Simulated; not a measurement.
# TlS under changes of volume

One of the cells (25.334 Å³/atom); the others are scaled copies at fixed shape and fractional positions:

```
Tl S
1.0
     2.00133    1.15547    7.30352
    -2.00133    1.15547    7.30352
     0.00000   -2.31094    7.30352
Tl S
2 2
Direct
  0.50000 0.50000 0.50000
  0.00000 0.00000 0.00000
  0.26490 0.26490 0.26490
  0.73510 0.73510 0.73510
```

The cell comes from a database or a generator and needn't be the stable form of this composition.

```yaml
Program: an electronic-structure code
Functional: PBE
Potentials_or_basis: built-in PAW
Cutoff: "420 eV (not typed: the program's choice for these potentials)"
k_mesh: 8 × 8 × 8
Occupations: fermi-dirac, width 0.05 eV
Spin: no spin polarisation
```

```csv
volume (Å³/atom),energy over the lowest point (meV/atom),pressure (GPa),largest force (eV/Å)
23.814,?,?,?
24.321,18.77,3.8,0.289
24.827,8.89,2.5,0.206
25.334,2.77,1.4,0.130
25.841,0.00,0.4,0.061
26.347,0.21,-0.5,0.001
26.854,3.05,-1.3,0.057
```

Task: What does the run at 23.814 Å³/atom give?

Result: Energy over the lowest point 32.90 meV/atom; pressure 5.2 GPa; largest force 0.381 eV/Å.

Worked out: A Birch-Murnaghan fit of order 3 (a polynomial in V^(-2/3)) to the other rows has its minimum at 26.05 Å³/atom with B0 = V·E''(V) = 46 GPa and B' = 5.2 at fixed shape and positions, which overstates the stiffness. It gives 32.93 meV/atom at 23.814 Å³/atom, against the run's 32.90, and -dE/dV = 5.2 GPa, against 5.2.

Energies are extrapolated to zero smearing.

Timing: 7 timed runs behind this (PBE single point; inputs of 4 atoms) took 3.7 to 8 s of wall time each (median 6 s), on 2 threads of Intel Xeon at 2.7 GHz. Launch command: `dft run input.yaml --threads 2 --pin off --max-ram 5120MiB --backend cpu --events-out ev --progress --plain --runs-dir out`. The hosts were shared, so the times are rough. The program was a development build.
